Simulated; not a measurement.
**KCl with Cs replacing K — gradients around a point defect**

Defect: Cs replacing K, neutral cell, 54 atoms; a supercell of KCl (rock salt type, Fm-3m) built from a COD entry, with the ions relaxed around the defect (PBE).

```
Cs K Cl
1.0
     0.00000    9.43941    9.43941
     9.43941    0.00000    9.43941
     9.43941    9.43941    0.00000
Cs K Cl
1 26 27
Direct
  0.00000 0.00000 0.00000
  0.00000 0.00000 0.33509
  0.00000 0.00000 0.66491
  0.00000 0.33509 0.00000
  0.99967 0.33344 0.33344
  0.00000 0.33509 0.66491
  0.00000 0.66491 0.00000
  0.00000 0.66491 0.33509
  0.00033 0.66656 0.66656
  0.33509 0.00000 0.00000
  0.33344 0.99967 0.33344
  0.33509 0.00000 0.66491
  0.33344 0.33344 0.99967
  0.33344 0.33344 0.33344
  0.33610 0.33610 0.66390
  0.33509 0.66491 0.00000
  0.33610 0.66390 0.33610
  0.33610 0.66390 0.66390
  0.66491 0.00000 0.00000
  0.66491 0.00000 0.33509
  0.66656 0.00033 0.66656
  0.66491 0.33509 0.00000
  0.66390 0.33610 0.33610
  0.66390 0.33610 0.66390
  0.66656 0.66656 0.00033
  0.66390 0.66390 0.33610
  0.66656 0.66656 0.66656
  0.16658 0.16658 0.16658
  0.16658 0.16658 0.50027
  0.17538 0.17538 0.82462
  0.16658 0.50027 0.16658
  0.16702 0.50000 0.50000
  0.16702 0.50000 0.83298
  0.17538 0.82462 0.17538
  0.16702 0.83298 0.50000
  0.17538 0.82462 0.82462
  0.50027 0.16658 0.16658
  0.50000 0.16702 0.50000
  0.50000 0.16702 0.83298
  0.50000 0.50000 0.16702
  0.50000 0.50000 0.50000
  0.50000 0.50000 0.83298
  0.50000 0.83298 0.16702
  0.50000 0.83298 0.50000
  0.49973 0.83342 0.83342
  0.82462 0.17538 0.17538
  0.83298 0.16702 0.50000
  0.82462 0.17538 0.82462
  0.83298 0.50000 0.16702
  0.83298 0.50000 0.50000
  0.83342 0.49973 0.83342
  0.82462 0.82462 0.17538
  0.83342 0.83342 0.49973
  0.83342 0.83342 0.83342
```

Atoms are numbered from 1 in the order listed; like atoms form one site, named after its first atom.

The defect sits at fractional position (0.0000, 0.0000, 0.0000).

The numbers come from a DFT calculation (PBE, plane waves and PAW, scalar-relativistic, 420 eV cutoff, Γ-centred 2×2×2 k-points, Fermi–Dirac smearing 0.01 eV).

V_zz is the principal component of the electric field gradient with the largest magnitude, η = (V_xx − V_yy)/V_zz and C_Q = eQV_zz/h.

Moments used: Q(133Cs) = -3.430 mb; Q(35Cl) = -81.12 mb; Q(39K) = 60.30 mb.

(1) What gradients do the nuclei at and around the defect feel?

Answers

(1) The run is not spin-polarised.

```
site  atoms alike  distance (Å)  V_zz (10²¹ V/m²)     η  C_Q (MHz)
  Cs            1          0.00              0.00     –          0
Cl30            6          3.31             -1.06  0.00       2.08
  K2           12          4.47              0.32  0.78      0.469
Cl28            8          5.45             0.098  0.00     -0.192
 K15            6          6.35             -0.49  0.00     -0.719
Cl32           12          7.04             -0.31  0.34      0.616
  K5            8          7.71            <0.005     –         ≈0
Cl41            1          9.44              0.00     –          0
```

In the pure host every site is cubic and has no gradient, so all of these come from the defect and its images.

The impurity has 6 Cl at 3.31 Å.

The defect repeats with the cell of 54 atoms, so it feels its images. Cl32, K5 and Cl41 lie about as near to a second image as to the first, so V_zz and η there (zeros too) aren't those beside a lone defect. The relaxation keeps the site symmetry m-3m of the start, so the impurity can't leave its site; a start off the site could end lower. Without spin–orbit coupling (the program notes it for Cs) the gradients can shift by some per cent, and by up to a factor of two, as the program warns.

Timing: a run of the calculation behind this (54 atoms in its input) took 94 s of wall time on 4 threads of Arm Neoverse V1, with a peak memory of 6.4 GiB. Command: `dft run input.yaml --threads 4 --pin off --max-ram 8192MiB --backend cpu --events-out ev --progress --plain --runs-dir out`. The machine was shared with other jobs. The program was a development build.
